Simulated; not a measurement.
**CdPtF6 (database structure): how the settings move a single-point run**

Aim: see which settings change the result for CdPtF6 (database structure), by how much, and at what cost.

Computed with an electronic-structure code (reference: DFT r2SCAN, plane waves, PAW, scalar-relativistic, no spin polarisation, unless a step's input says otherwise).

## (1) The system as given

Symmetry: R-3, No. 148, trigonal system. The conventional cell has a = 5.139 Å, b = 5.139 Å, c = 14.684 Å, α = 90.00°, β = 90.00°, γ = 120.00°. Around F (site symmetry 1) lie 1 Pt at 1.91 Å and 1 Cd at 2.22 Å. Cd (site symmetry -3) has 6 F at 2.22 Å as nearest neighbours. Pt (site symmetry -3) is surrounded by 6 F at 1.91 Å.

Structure file:

```cif
data_structure
_symmetry_space_group_name_H-M 'P 1'
_symmetry_Int_Tables_number 1
_cell_length_a 5.1393
_cell_length_b 5.1393
_cell_length_c 5.7238
_cell_angle_alpha 63.324
_cell_angle_beta 116.676
_cell_angle_gamma 120.000
_cell_volume 111.96
loop_
_atom_site_label
_atom_site_type_symbol
_atom_site_fract_x
_atom_site_fract_y
_atom_site_fract_z
_atom_site_occupancy
F1 F 0.24800 0.08500 0.78700 1
F2 F 0.91500 0.37600 0.78700 1
F3 F 0.62400 0.75200 0.78700 1
F4 F 0.75200 0.91500 0.21300 1
F5 F 0.08500 0.62400 0.21300 1
F6 F 0.37600 0.24800 0.21300 1
Cd1 Cd 0.50000 0.50000 0.50000 1
Pt1 Pt 0.00000 0.00000 0.00000 1
```

## (2) Baseline

Input file input.yaml:

```yaml
crystal:
  lattice:
    - [5.13932, 0.0, 0.0]
    - [-2.56966, 4.450784, 0.0]
    - [-2.56966, 1.483595, 4.894635]
  atoms:
    - { symbol: F, position: [0.248, 0.085, 0.787] }
    - { symbol: F, position: [0.915, 0.376, 0.787] }
    - { symbol: F, position: [0.624, 0.752, 0.787] }
    - { symbol: F, position: [0.752, 0.915, 0.213] }
    - { symbol: F, position: [0.085, 0.624, 0.213] }
    - { symbol: F, position: [0.376, 0.248, 0.213] }
    - { symbol: Cd, position: [0.5, 0.5, 0.5] }
    - { symbol: Pt, position: [0.0, 0.0, 0.0] }
  symmetry: { tolerance: 0.0003 }
kpoints:
  mp_grid: { grid: [4, 4, 4], shift: [0, 0, 0] }
magnetization:
  spin_polarized: false
scf:
  occupations: { method: fermi_dirac, width: 0.0119 }
hamiltonian:
  pseudopotentials: { kind: paw }
  xc: r2scan
basis:
  ecutwfc: 500
output:
  forces: true
  stress: true
  eigenvalues: true
```

Run with:

```bash
$ dft run input.yaml --threads 1 --pin off --max-ram 2560MiB --backend cpu --events-out ev --progress --plain --runs-dir out
```

## (3) Changed: occupations.method tetrahedron, n_extra_bands 8, mixing.algorithm broyden, mixing.beta 0.9, mixing.ndim 4, width left out

input.yaml: that of step 2 with these lines changed.

```diff
@@ -20,3 +20,5 @@
 scf:
-  occupations: { method: fermi_dirac, width: 0.0119 }
+  occupations: { method: tetrahedron }
+  n_extra_bands: 8
+  mixing: { algorithm: broyden, beta: 0.9, ndim: 4 }
 hamiltonian:
@@ -30 +32,5 @@
   eigenvalues: true
+  write_density: true
+  write_potential: true
+  elf: true
+  volumetric_format: npy
```

## (4) Changed: ecutwfc 300 eV

input.yaml: that of step 2 with these lines changed.

```diff
@@ -25,3 +25,3 @@
 basis:
-  ecutwfc: 500
+  ecutwfc: "300 eV"
 output:
@@ -30 +30,5 @@
   eigenvalues: true
+  write_density: true
+  write_potential: true
+  elf: true
+  volumetric_format: npy
```

## (5) Changed: occupations.method tetrahedron, width left out

input.yaml: that of step 2 with these lines changed.

```diff
@@ -20,3 +20,3 @@
 scf:
-  occupations: { method: fermi_dirac, width: 0.0119 }
+  occupations: { method: tetrahedron }
 hamiltonian:
```

## (6) Changed: scf.algorithm density_mixing, preconditioner none, hubbard.sites [{species: Pt, l: d, u_eff: 3.0}], hubbard.double_counting fll

input.yaml: that of step 2 with these lines changed.

```diff
@@ -21,2 +21,4 @@
   occupations: { method: fermi_dirac, width: 0.0119 }
+  algorithm: density_mixing
+  mixing: { preconditioner: none }
 hamiltonian:
@@ -24,2 +26,3 @@
   xc: r2scan
+  hubbard: { sites: [{ species: Pt, l: d, u_eff: 3.0 }], double_counting: fll }
 basis:
@@ -30 +33,5 @@
   eigenvalues: true
+  write_density: true
+  write_potential: true
+  elf: true
+  volumetric_format: npy
```

Q: Predict the outcome of this session. Wanted: for each run, ending; energy change; pressure; gap; force.

The runs gave:

| run | ending | energy change | pressure (GPa) | gap (eV) | force (eV/Å) | cycles | time |
| --- | --- | --- | --- | --- | --- | --- | --- |
| reference | converged | 0 | 4.5 | 2.88 | 0.79 | 7 | 12 s |
| 1: occupations.method tetrahedron, n_extra_bands 8, mixing.algorithm broyden, mixing.beta 0.9, mixing.ndim 4, width left out | converged | 0.0 meV/atom (σ→0) | 4.5 | 2.88 | 0.79 | 7 | 14 s |
| 2: ecutwfc 300 eV | converged | +486.8 meV/atom | 3.1 | 2.87 | 0.62 | 8 | 9.8 s |
| 3: occupations.method tetrahedron, width left out | converged | 0.0 meV/atom (σ→0) | 4.5 | 2.88 | 0.79 | 7 | 12 s |
| 4: scf.algorithm density_mixing, preconditioner none, hubbard.sites [{species: Pt, l: d, u_eff: 3.0}], hubbard.double_counting fll | converged | +196.2 meV/atom (U changed: no physical gain or loss) | 4.5 | 3.61 | 0.82 | 9 | 21 s |

Times don't compare one to one where runs were asked for different outputs or read a saved state (see the inputs); cycles may leave out searches for a lower state.

Residual by cycle in the longest SCF loop of each run; runs are numbered as in the table. The quantity is the density residual dr2, in eV.

| cycle | reference | run 1 | run 2 | run 3 | run 4 |
| --- | --- | --- | --- | --- | --- |
| 1 | 0.0863 | 0.0863 | 0.149 | 0.0865 | 21.7 |
| 2 | 0.00939 | 0.0435 | 0.0487 | 0.00931 | 4.62 |
| 3 | 0.00277 | 0.0162 | 0.00677 | 0.00283 | 0.366 |
| 4 | 5.0e-5 | 1.1e-4 | 3.4e-4 | 4.7e-5 | 0.198 |
| 5 | 5.5e-6 | 1.0e-5 | 2.2e-5 | 5.1e-6 | 0.00164 |
| 6 | 3.7e-7 | 7.4e-7 | 7.4e-7 | 3.3e-7 | 2.2e-4 |
| 7 | 3.2e-8 | 4.1e-8 | 1.1e-7 | 2.4e-8 | 1.8e-6 |
| 8 | - | - | 1.2e-8 | - | 9.8e-8 |
| 9 | - | - | - | - | 9.9e-9 |

**Reading.** Run 2 ran under the cutoff that the potentials recommend, as the log warns, so basis error is mixed into its values. A changed U is a change of model: its shifts are not errors of convergence. The gap of the reference lacks spin-orbit coupling, though the cell holds Pt.

The reference has limits of its own: spin-orbit coupling, which can shrink the gap with elements this heavy, is left out.

Time and hardware: 5 timed runs behind this (inputs of 8 atoms) took 9.8 to 21 s of wall time each (median 12 s), on one thread of Arm Neoverse V1. The hosts were shared with other jobs. The program was a development build.
